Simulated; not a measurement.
GdSF (P4/nmm)

All numbers are calculated (PBE+U, U_eff = 7.0 eV (Dudarev form) on Gd f, fully localised double counting, collinear spin, scalar-relativistic, 420 eV, PAW set soft_2, 5×5×3 mesh, Gaussian smearing of 0.05 eV) with a plane-wave PAW code.

```
Gd S F
1.0
     3.82970    0.00000    0.00000
     0.00000    3.82970    0.00000
     0.00000    0.00000    6.85290
Gd S F
2 2 2
Direct
  0.50000 0.00000 0.22950
  0.00000 0.50000 0.77050
  0.50000 0.00000 0.64500
  0.00000 0.50000 0.35500
  0.00000 0.00000 0.00000
  0.50000 0.50000 0.00000
```

The structure is that of a cell as deposited in COD, unrelaxed.

Cell and atoms stay fixed. Atoms count from 1 in the text and from 0 in parts of the program's output.

Two runs on this cell converged from different starts. The ends of their outputs, energies left out (λ are the eigenvalues of a shell's occupation matrix):

Run A:

```
Magnetization: 0.0000 μB (31.0000 up, 31.0000 down)
Absolute magnetization: 10.4128 μB (∫|ρ↑−ρ↓|, with the PAW one-centre terms)
Per-site moments (μB) at R_I (Å): [(4.95720, 1.02215), (-4.95759, 1.02215), (0.01962, 1.17204), (-0.02057, 1.17204), (0.00062, 1.02215), (-0.00190, 1.02215)]
Fermi energy:    11.671880 eV
--- Forces (eV/Å), atoms counted from 1 ---
  atom   1  Gd    -0.00025041    -0.00037185     0.11544395
  atom   2  Gd     0.00008959    -0.00002468    -0.11337034
  atom   3  S     -0.00034975     0.00029883    -0.04766436
  atom   4  S      0.00056821     0.00004999     0.04590633
  atom   5  F      0.00024730     0.00004798     0.00037456
  atom   6  F     -0.00030082     0.00002594    -0.00057625
--- Stress (GPa, compression-positive) ---
        2.423223       0.041168      -0.000711
        0.041429       2.427885       0.001341
       -0.000435       0.001081       2.796294
  P = ⅓ Tr σ = 2.5491 GPa (25.491 kbar)
--- Löwdin populations: 6 sites ---
  site symbol       q [e]    m [muB]
     0     Gd     17.1474     5.0614
     1     Gd     17.1473    -5.0585
     2      S      6.3631     0.0230
     3      S      6.3633    -0.0241
     4      F      7.4279     0.0005
     5      F      7.4272    -0.0024
--- Occupation matrices: 2 shells (run DFT+U table (all-electron-ortho-atomic); ε = 2.00e-2, under-converged) ---
  Gd0 f_4F up     Tr n = 6.0161  λ = 0.018 1.000 1.000 1.000 1.000 1.000 1.000
  Gd0 f_4F dn     Tr n = 1.0289  λ = 0.002 0.002 0.005 0.006 0.007 0.007 0.999
  Gd1 f_4F up     Tr n = 1.0284  λ = 0.002 0.002 0.005 0.006 0.006 0.007 0.999
  Gd1 f_4F dn     Tr n = 6.0169  λ = 0.019 1.000 1.000 1.000 1.000 1.000 1.000
```

Run B:

```
Magnetization: 0.0000 μB (31.0000 up, 31.0000 down)
Absolute magnetization: 14.2523 μB (∫|ρ↑−ρ↓|, with the PAW one-centre terms)
Per-site moments (μB) at R_I (Å): [(6.92692, 1.02215), (-6.92692, 1.02215), (0.02685, 1.17204), (-0.02685, 1.17204), (0.00000, 1.02215), (0.00000, 1.02215)]
Fermi energy:    11.766292 eV
--- Forces (eV/Å), atoms counted from 1 ---
  atom   1  Gd     0.00000000     0.00000000     0.11451798
  atom   2  Gd     0.00000000     0.00000000    -0.11451528
  atom   3  S      0.00000000     0.00000000    -0.03682750
  atom   4  S      0.00000000     0.00000000     0.03681624
  atom   5  F      0.00000000     0.00000000    -0.00000380
  atom   6  F      0.00000000     0.00000000    -0.00000380
--- Stress (GPa, compression-positive) ---
        2.621222       0.000000       0.000000
        0.000000       2.621222       0.000000
        0.000000       0.000000       3.062227
  P = ⅓ Tr σ = 2.7682 GPa (27.682 kbar)
--- Löwdin populations: 6 sites ---
  site symbol       q [e]    m [muB]
     0     Gd     17.1387     7.0727
     1     Gd     17.1387    -7.0727
     2      S      6.3688     0.0331
     3      S      6.3688    -0.0331
     4      F      7.4291     0.0000
     5      F      7.4291     0.0000
--- Occupation matrices: 2 shells (run DFT+U table (all-electron-ortho-atomic); ε = 1.25e-4) ---
  Gd0 f_4F up     Tr n = 6.9973  λ = 1.000 1.000 1.000 1.000 1.000 1.000 1.000
  Gd0 f_4F dn     Tr n = 0.0315  λ = 0.002 0.002 0.004 0.005 0.006 0.006 0.006
  Gd1 f_4F up     Tr n = 0.0315  λ = 0.002 0.002 0.004 0.005 0.006 0.006 0.006
  Gd1 f_4F dn     Tr n = 6.9973  λ = 1.000 1.000 1.000 1.000 1.000 1.000 1.000
```

Question: Which run lies higher in energy, by how much, and why?

Answer: Run A, by 974.7 meV/atom. Run A has a gap of 1.10 eV; run B has a gap of 1.26 eV. Run A kept 1 symmetry operations, run B 8. Flag on run A: occupations loosely converged. On Gd1, N↑ − N↓ is 4.99 in size in run A against 6.97 in run B: with fewer parallel spins, run A lacks part of the exchange energy behind Hund's first rule. With J = 0 the Hubbard energy is (U/2) Σ λ(1 − λ), a penalty on fractional natural occupations. The sums Σ λ(1 − λ) over the cell's shells are 0.07 for run B and 0.10 for run A, which at U/2 = 3.50 eV give 0.24 and 0.36 eV per cell. The two differ by 0.12 eV, within U times the program's tolerance on the occupations (0.02), so the Hubbard term itself makes little of the difference of 5.85 eV per cell, though U shapes both states.

Every start opposed the Gd moments, so their parallel order wasn't tried.

In the lower state the fixed cell carries a pressure of 2.8 GPa (the cell is smaller than this level of theory would relax to) and forces up to 0.11 eV/Å; relaxing would change energies and could change the order of close states.

Run A started from: random orbitals: pairs of harmonics, lower spin (6+1 electrons), moments Gd1 5.00; Gd2 -5.00 μB, occupations held for 12 iterations. Run B started from atoms, default search, moments Gd1 7.00; Gd2 -7.00 μB. At this level the cell was started in 7 ways. Run B holds the lowest state found for this cell, which doesn't make it the ground state. Spin–orbit coupling is left out. U is one value of a scan, not fitted to this compound, so the states needn't resemble the real material's. The program marks an occupation table as loosely converged. A gap on the mesh alone may shrink between mesh points.

Run times: 11 timed runs behind this (inputs of 6 atoms) needed 3.8 s to 2.3 min of wall time each (median 4.6 s), on 4 threads of Intel Xeon Platinum 8581C (Emerald Rapids). Launch command: `dft run input.yaml --threads 4 --pin off --max-ram 6144MiB --backend cpu --events-out ev --progress --plain --runs-dir out`. The hosts were shared, and the program was a development build.
